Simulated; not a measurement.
# Sr$_{3}$MoO$_{6}$: distorted cells

Level of theory: DFT PBE, scalar-relativistic, plane waves, PAW.

Cutoff 420 eV; k points 6×6×6 on the computed 10-atom cell (Γ-centred); Gaussian smearing, width 0.02 eV; no spin polarisation.

Reference cell:

```yaml
crystal:
  lattice:
    - [0.00000, 4.29529, 4.29529]
    - [4.29529, 0.00000, 4.29529]
    - [4.29529, 4.29529, 0.00000]
  atoms:
    - { symbol: Sr, position: [0.25000, 0.25000, 0.25000] }
    - { symbol: Sr, position: [0.75000, 0.75000, 0.75000] }
    - { symbol: Sr, position: [0.50000, 0.50000, 0.50000] }
    - { symbol: Mo, position: [0.00000, 0.00000, 0.00000] }
    - { symbol: O, position: [0.77440, 0.22560, 0.22560] }
    - { symbol: O, position: [0.22560, 0.77440, 0.77440] }
    - { symbol: O, position: [0.22560, 0.77440, 0.22560] }
    - { symbol: O, position: [0.77440, 0.22560, 0.77440] }
    - { symbol: O, position: [0.22560, 0.22560, 0.77440] }
    - { symbol: O, position: [0.77440, 0.77440, 0.22560] }
```

Each variant moves atoms of this cell by the vectors given, if any (Å), and then applies a symmetric strain (tensor components, Cartesian axes). The reference cell isn't relaxed at this level. Energies are per atom at zero smearing, counted from the reference cell. Pressure is positive in compression.

1. strain (xx yy zz yz xz xy, %) 3.01 2.30 2.22 -0.28 0.32 -0.08; moves: Sr1 (-0.007, -0.014, 0.011); Sr2 (-0.011, -0.008, 0.029); Sr3 (0.006, 0.002, -0.003); Mo4 (0.023, -0.018, -0.011); O5 (0.032, -0.031, 0.007); O6 (-0.020, 0.013, 0.018); O7 (-0.006, -0.010, -0.012); O8 (-0.003, 0.002, -0.009); O9 (0.008, 0.033, -0.002); O10 (-0.021, 0.031, -0.027)
2. strain (xx yy zz yz xz xy, %) 0.18 0.18 0.18 4.00 4.00 -4.00; moves: Sr1 (0.001, 0.001, -0.001); Sr2 (-0.001, -0.001, 0.001); O5 (0.093, 0.120, -0.120); O6 (-0.093, -0.120, 0.120); O7 (0.120, 0.093, -0.120); O8 (-0.120, -0.093, 0.120); O9 (-0.120, -0.120, 0.093); O10 (0.120, 0.120, -0.093)
3. strain (xx yy zz yz xz xy, %) 0.60 0.60 0.60 0.00 0.00 0.00; moves: O5 (0.194, 0.000, 0.000); O6 (-0.194, 0.000, 0.000); O7 (0.000, 0.194, 0.000); O8 (0.000, -0.194, 0.000); O9 (0.000, 0.000, 0.194); O10 (0.000, 0.000, -0.194)
4. strain (xx yy zz yz xz xy, %) 0.94 1.20 0.74 -0.32 -0.07 -0.50; moves: Sr1 (-0.039, 0.028, 0.028); Sr2 (0.062, -0.020, 0.108); Sr3 (0.012, -0.020, -0.177); Mo4 (0.043, -0.041, 0.008); O5 (0.054, -0.018, 0.044); O6 (-0.089, 0.040, -0.083); O7 (-0.076, -0.052, -0.014); O8 (-0.031, -0.002, 0.037); O9 (0.047, 0.069, -0.023); O10 (0.017, 0.016, 0.071)
5. strain (xx yy zz yz xz xy, %) 0.44 0.44 0.44 0.00 0.00 0.00; moves: O5 (0.194, 0.000, 0.000); O6 (-0.194, 0.000, 0.000); O7 (0.000, 0.194, 0.000); O8 (0.000, -0.194, 0.000); O9 (0.000, 0.000, 0.194); O10 (0.000, 0.000, -0.194)
6. strain (xx yy zz yz xz xy, %) 2.31 3.02 2.86 -0.14 -1.00 -0.27; moves: Sr1 (0.017, -0.040, 0.047); Sr2 (-0.009, 0.033, -0.023); Sr3 (-0.018, 0.081, 0.023); Mo4 (0.064, -0.058, -0.016); O5 (-0.053, -0.006, 0.014); O6 (0.005, -0.007, -0.017); O7 (-0.020, -0.006, 0.068); O8 (0.001, -0.009, 0.009); O9 (-0.008, 0.014, -0.061); O10 (0.021, -0.002, -0.045)
7. strain (xx yy zz yz xz xy, %) -1.17 -5.21 -0.24 1.17 -0.48 -2.60; moves: Sr1 (-0.004, 0.005, 0.046); Sr2 (0.059, -0.011, 0.013); Sr3 (0.015, 0.031, 0.043); Mo4 (-0.022, -0.088, -0.136); O5 (-0.052, -0.020, 0.113); O6 (-0.004, 0.097, 0.079); O7 (-0.056, -0.019, -0.117); O8 (0.068, 0.014, -0.068); O9 (0.006, -0.033, 0.058); O10 (-0.010, 0.025, -0.032)
8. no strain; moves: O8 (-0.077, -0.008, 0.046)

The reference cell has pressure -2.37 GPa, largest force 0.441 eV/Å and gap 2.00 eV.

```
result  ΔE (meV/atom) P (GPa) largest force (eV/Å) gap on mesh (eV)
     A          101.1     8.43                  5.45              1.79
     B          407.7    -6.56                  5.98              1.13
     C          411.1    -7.01                  5.95              1.12
     D           52.6    -4.38                  2.17              1.80
     E            1.1    -2.48                  0.62              1.99
     F          129.5    -6.11                  3.08              1.47
     G           72.1    -8.97                  2.40              1.55
     H           59.0   -10.15                  1.62              1.70
```

Question: Which variant gave which result?

Answer: A is 7, B is 5, C is 3, D is 4, E is 8, F is 2, G is 6, H is 1.

Cost: 9 runs of about 15 core-minutes in all, on Arm Neoverse N1 (shared hosts).